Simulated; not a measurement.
# TlCl (Fm-3m): the band gap by level of theory

All numbers come from an electronic-structure code. No magnetic order and no zero-point or thermal motion.

Structure: TlCl (Fm-3m) from a database structure, at its r2SCAN+rVV10 minimum. The symmetry is Fm-3m (No. 225, cubic); conventional cell a = 6.360 Å, 32.16 Å³ an atom. Tl is surrounded by 6 Cl at 3.18 Å; Cl is surrounded by 6 Tl at 3.18 Å.

```yaml
crystal:
  lattice:
    - [0.00000, 3.17998, 3.17998]
    - [3.17998, 0.00000, 3.17998]
    - [3.17998, 3.17998, 0.00000]
  atoms:
    - { symbol: Tl, position: [0.00000, 0.00000, 0.00000] }
    - { symbol: Cl, position: [0.50000, 0.50000, 0.50000] }
```

Gaps on the r2SCAN+rVV10 cell, each the least over its mesh and the special points:
```tsv
level	k mesh	gap (eV)	kind	edges	least direct gap (eV)
LDA	8×8×8	2.04	direct	L	2.04
PBE	8×8×8	2.28	direct	L	2.28
PBE+SOC	8×8×8	2.06	direct	L	2.06
r2SCAN	8×8×8	2.58	direct	L	2.58
HSE06	6×6×6	3.01	direct	L	3.01
HSE06+SOC	4×4×4	2.80	direct	L	2.80
DDH-PBE0	6×6×6	3.54	direct	L	3.54
PBE0	6×6×6	3.67	direct	L	3.67
Hartree-Fock	6×6×6	8.07	direct	L	8.07
G0W0@PBE (191 empty bands, 120 eV, 4×4×4)	4×4×4	3.48	–	L (mesh)	–
G0W0@PBE (476 empty bands, 220 eV, 4×4×4)	4×4×4	3.66	–	L (mesh)	–
```
PBE: smearing of 0.02 eV; the others have fixed occupations.
Wave cutoffs: 420 eV, 500 eV (r2SCAN). Set aside, since their points miss a band edge that the other levels read or their mesh is too coarse: LC-ωPBE.
The G0W0 gap is PBE's gap over the path plus the quasiparticle shift read on the mesh. G0W0 values are finite-basis, finite-mesh values.

With HSE06 the gap is 3.01 eV and direct, at L. Spin-orbit coupling changes the PBE gap by -0.22 eV, to 2.06 eV; at Γ the threefold valence level splits into a fourfold and a twofold level 0.18 eV apart, the fourfold one on top.

r2SCAN covers 41 % of the step from PBE to HSE06, while HSE06 needs about 25 times r2SCAN's cost (on a coarser mesh). All these functionals give a gap of the same kind, direct.

r2SCAN (ground state on 6×6×6): The electronic dielectric tensor ε∞ is 4.20 in all directions. Born charges, averaged over directions: Tl +1.86, Cl -1.86 e. PBE (ground state on 6×6×6): The electronic dielectric tensor ε∞ is 4.43 in all directions. Born charges, averaged over directions: Tl +1.85, Cl -1.85 e.

Only the levels marked +SOC include spin-orbit coupling.

The meshes of the hybrids are coarse, so their gaps aren't converged to the digits shown.

With a shallow d shell on the cation, G0W0 converges slowly in bands and cutoff, so these values are in doubt.

Timing: 15 timed runs behind this (inputs of 2 atoms) needed 0.94 to 73 s of wall time each (median 12 s), on 2 threads of Intel Xeon Platinum 8488C (Sapphire Rapids). For example: LDA single point, 0.94 s; PBE band structure, 1.2 s; r2SCAN single point, 2.1 s; r2SCAN+rVV10 relaxation, 12 s; PBE0 single point, 44 s; HSE06 single point, 49 s. Launch command: `dft run input.yaml --threads 2 --pin off --max-ram 2211MiB --backend cpu --events-out ev --progress --plain --runs-dir out`. Each time covers all that its run computed. The hosts were shared, and the program was a development build.
